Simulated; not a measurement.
Runs of the program on GdP. Symmetry: Fm-3m, No. 225, cubic system. The conventional cell has a = 5.740 Å, b = 5.740 Å, c = 5.740 Å, α = 90.00°, β = 90.00°, γ = 90.00°. Around Gd (site symmetry m-3m) lie 6 P at 2.87 Å. P (site symmetry m-3m) is surrounded by 6 Gd at 2.87 Å. The cell comes from a database or a generator and needn't be the stable form of this composition.

```tsv
level	U	hubbard projectors	double counting	gap on the mesh (eV)	pressure (GPa)	moment (μB)	relaxed volume (Å³/atom)
LDA+U	Gd f U = 6 eV	ortho-atomic (the default)	fll (the default)	none	0.0	6.99	(c)
LDA	-	-	-	none	0.0	6.97	21.98
LDA+U	Gd f U = 1 eV	ortho-atomic (the default)	fll (the default)	none	0.0	6.97	22.01
LDA+U	Gd f U = 2 eV	ortho-atomic (the default)	fll (the default)	none	0.0	6.98	22.03
LDA+U	Gd f U = 5 eV	ortho-atomic (the default)	fll (the default)	none	0.0	6.99	(b)
LDA+U	Gd f U = 8 eV	ortho-atomic (the default)	fll (the default)	none	0.0	7.00	22.18
LDA+U	Gd f U = 3 eV	ortho-atomic (the default)	fll (the default)	none	0.0	6.98	22.06
LDA+U	Gd f U = 4 eV	ortho-atomic (the default)	fll (the default)	none	0.0	6.98	(a)
```

Alike in all rows: task relaxation of cell and atoms; potentials or basis built-in PAW; spin collinear, ferromagnetic start; cell relaxed; k mesh 8 × 8 × 8; cutoff (eV) 420; smearing fermi-dirac 0.05 eV.

Estimate the missing entries.

(a) 22.08; (b) 22.11; (c) 22.13.

Caveats: the plane-wave basis is chosen anew once the cell has moved, so the energies of steps on either side of that aren't comparable; spin-orbit coupling is left out, which moves the levels of the heavy elements; a cell with one magnetic atom can't hold antiferromagnetic order, which such compounds often take; the PAW data sets come from PBE, with cores solved anew for the run's functional, which leaves a small shift of forces and pressure; the magnetic or orbital state may not be the lowest (some runs); without U or exact exchange the f levels are misplaced, which can shift volumes (some runs).

A k mesh can miss the band edges, and the runs leave out spin-orbit coupling on Gd.

A gap of «none» marks a metal or a gap under the smearing width.

Runs at the PBE level aren't shown here.

Wall times with 2 atoms in the input: LDA cell relaxation, 11 s; LDA+U cell relaxation (7 runs), 15 to 17 s each. They ran on 2 threads of Intel Xeon Platinum 8259CL (Skylake/Cascade Lake). Launch command: `dft run input.yaml --threads 2 --pin off --max-ram 5632MiB --backend cpu --events-out ev --progress --plain --runs-dir out`. The times give a sense of scale, and aren't a controlled comparison. The hosts were shared, so the times are rough. The program was a development build.
